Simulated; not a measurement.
Geometry optimisation: input, command and trajectory.

```yaml
crystal:
  lattice:
    - [4.2226480442, 0.0, 0.0]
    - [-2.1113240221, 3.6569204775, 0.0]
    - [0.0, 0.0, 5.811776865]
  atoms:
    - { symbol: Bi, position: [0.3333333327, 0.6666666673, 0.25] }
    - { symbol: Bi, position: [0.6666666673, 0.3333333327, 0.75] }
    - { symbol: Pd, position: [0.0, 0.0, 0.0] }
    - { symbol: Pd, position: [0.0, 0.0, 0.5] }
basis:
  ecutwfc: 420
kpoints:
  mp_grid: { grid: [12, 12, 10] }
hamiltonian:
  xc: pbesol
scf:
  occupations: { method: gaussian, width: 0.1 }
output:
  forces: true
  stress: true
  eigenvalues: true
relax:
  adjacent_minimum: "off"
  f_tol: 0.008
  max_steps: 40
  cell: { stress_tol: 0.015, fix: [c, angles] }
```

```bash
dft run input.yaml --threads 1 --pin off --max-ram 2560MiB --backend cpu --events-out ev --progress --plain --runs-dir out
```

All numbers below come from DFT PBEsol, scalar-relativistic, plane waves, PAW.

Of 5 frames 4 are shown, positions in Å and forces in eV/Å; the SCF threshold varies from step to step. Steps run on the plane waves of an earlier cell, with a Pulay correction in the pressure. The basis is chosen afresh for the last frame, the zero of the energies, and at times for earlier ones too; energy and pressure can step there, also at an unchanged geometry. Where two frames share a geometry here, they differ by under 2 meV/atom and 0.3 GPa. The mark taken_back stands on steps that the optimiser undid.

```xyz
4
Lattice="4.2226 0.0000 0.0000 -2.1113 3.6569 0.0000 0.0000 0.0000 5.8118" Properties=species:S:1:pos:R:3:forces:R:3 pbc="T T T" step=1 free_energy_over_end_meV_per_atom=0.52 pressure_GPa=-1.49
Bi    0.0000    2.4379    1.4529    0.0000    0.0000    0.0000
Bi    2.1113    1.2190    4.3588    0.0000    0.0000    0.0000
Pd    0.0000    0.0000    0.0000    0.0000    0.0000    0.0000
Pd    0.0000    0.0000    2.9059    0.0000    0.0000    0.0000
4
Lattice="4.1828 0.0000 0.0000 -2.0914 3.6224 0.0000 0.0000 0.0000 5.8118" Properties=species:S:1:pos:R:3:forces:R:3 pbc="T T T" step=2 free_energy_over_end_meV_per_atom=0.82 pressure_GPa=0.46 taken_back
Bi    0.0000    2.4149    1.4529    0.0000    0.0000    0.0000
Bi    2.0914    1.2075    4.3588    0.0000    0.0000    0.0000
Pd    0.0000    0.0000    0.0000    0.0000    0.0000    0.0000
Pd    0.0000    0.0000    2.9059    0.0000    0.0000    0.0000
4
Lattice="4.2059 0.0000 0.0000 -2.1030 3.6424 0.0000 0.0000 0.0000 5.8118" Properties=species:S:1:pos:R:3:forces:R:3 pbc="T T T" step=3 free_energy_over_end_meV_per_atom=-0.05 pressure_GPa=-0.70
Bi    0.0000    2.4283    1.4529    0.0000    0.0000    0.0000
Bi    2.1030    1.2141    4.3588    0.0000    0.0000    0.0000
Pd    0.0000    0.0000    0.0000    0.0000    0.0000    0.0000
Pd    0.0000    0.0000    2.9059    0.0000    0.0000    0.0000
4
Lattice="4.2055 0.0000 0.0000 -2.1028 3.6421 0.0000 0.0000 0.0000 5.8118" Properties=species:S:1:pos:R:3:forces:R:3 pbc="T T T" step=5 free_energy_over_end_meV_per_atom=0.00 pressure_GPa=-0.68
Bi    0.0000    2.4281    1.4529    0.0000    0.0000    0.0000
Bi    2.1028    1.2140    4.3588    0.0000    0.0000    0.0000
Pd    0.0000    0.0000    0.0000    0.0000    0.0000    0.0000
Pd    0.0000    0.0000    2.9059    0.0000    0.0000    0.0000
```

Time: 3.3 min on 1 thread of Intel(R) Xeon(R) Platinum 8259CL CPU @ 2.50GHz (Skylake/Cascade Lake), on a shared host, peak memory 0.92 GiB.

Spin–orbit coupling is left out, which can shift energies with elements as heavy as these.